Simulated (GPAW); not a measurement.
Runs of GPAW 26.7.0 on LiCl. It takes space group Fm-3m (No. 225, cubic). The conventional cell has a = 5.130 Å, b = 5.130 Å, c = 5.130 Å, α = 90.00°, β = 90.00°, γ = 90.00°. Cl (site symmetry m-3m) has 6 Li at 2.56 Å as nearest neighbours. Li (site symmetry m-3m) has 6 Cl at 2.56 Å as nearest neighbours. 

| task | level | potentials or basis | cell | k mesh | smearing | maxiter | band path | band points | data set | optimizer | other keys | mesh quality | gap on the mesh (eV) | pressure (GPa) | relaxed volume (Å³/atom) |
| --- | --- | --- | --- | --- | --- | --- | --- | --- | --- | --- | --- | --- | --- | --- | --- |
| single point | PBE | GPAW PAW data sets (gpaw-data 1.2.1), pw | as given | 9 × 9 × 9 | gaussian 0.011 eV | 150 | - | - | - | - | - | not flagged | 6.32 | 0.5 | - |
| single point | PBE | GPAW PAW data sets (gpaw-data 1.2.1), pw | as given | 5 × 5 × 5 | fermi-dirac 0.05 eV | 80 | - | - | - | - | several, not listed | coarse | 6.32 | 0.5 | - |
| band structure | LDA | the program's PAW data sets (release 1.2.1) made for this functional, pw | as given | 7 × 7 × 7 | fermi-dirac 0.05 eV | 150 | GXWKGLUWLK,UX | 60 | - | - | - | not flagged | 5.98 | -2.8 | - |
| band structure | RPBE | the program's PAW data sets (release 1.2.1) made for this functional, pw | as given | 9 × 9 × 9 | fermi-dirac 0.05 eV | 150 | GXWKGLUWLK,UX | 60 | - | - | - | not flagged | 6.57 | 2.3 | - |
| single point | PBE | GPAW PAW data sets (gpaw-data 1.2.1), pw | as given | 9 × 9 × 9 | gaussian 0.029 eV | 150 | - | - | - | - | - | not flagged | 6.32 | 0.5 | - |
| band structure | LDA | JTH PAW 2.0, LDA, pw | as given | 7 × 7 × 7 | fermi-dirac 0.05 eV | 150 | GXWKGLUWLK,UX | 60 | Cl jth, Li jth | - | - | not flagged | 5.99 | -3.0 | - |
| single point | PBE | GPAW PAW data sets (gpaw-data 1.2.1), pw | as given | 9 × 9 × 9 | gaussian 0.012 eV | 150 | - | - | - | - | - | not flagged | 6.32 | 0.5 | - |
| relaxation of cell and atoms | revPBE | the program's PAW data sets (release 1.2.1) made for this functional, pw | relaxed to 10 GPa | 9 × 9 × 9 | fermi-dirac 0.05 eV | 150 | - | - | - | BFGS | - | not flagged | 7.09 | 10.0 | - |
| relaxation of cell and atoms | BLYP+D3(BJ) | PAW data sets generated in the run's folder for this functional, pw | relaxed | 9 × 9 × 9 | fermi-dirac 0.05 eV | 150 | - | - | - | FIRE | - | not flagged | 7.01 | -0.1 | 15.50 |
| relaxation of cell and atoms | LDA | the program's PAW data sets (release 1.2.1) made for this functional, pw | relaxed | 9 × 9 × 9 | fermi-dirac 0.05 eV | 150 | - | - | - | FIRE | - | not flagged | (b) | -0.2 | (a) |

Alike in all rows: no spin polarisation; cutoff (eV) 800.

Fill in the values left out.

(a) 15.59; (b) 6.46.

Caveats: some runs use coarse meshes; an odd mesh through Γ misses points on the zone boundary, where band edges often lie (some runs); the real-space grid changes only in steps as the cell moves (some runs); the program truncates these outside data sets (some runs).

The runs don't all hold the same shells in valence.

Wall time of the runs with 2 atoms in the input: PBE single point (4 runs), 4 to 14 s each; LDA band structure (2 runs), 20 to 28 s each; RPBE band structure, 30 s; revPBE cell relaxation, 61 s; LDA cell relaxation, 75 s; BLYP+D3(BJ) cell relaxation, 81 s. They ran on one thread of Arm Neoverse V2 or Intel Xeon Platinum 8259CL (Skylake/Cascade Lake). Each time covers all that its run computed. The hosts were shared with other jobs.
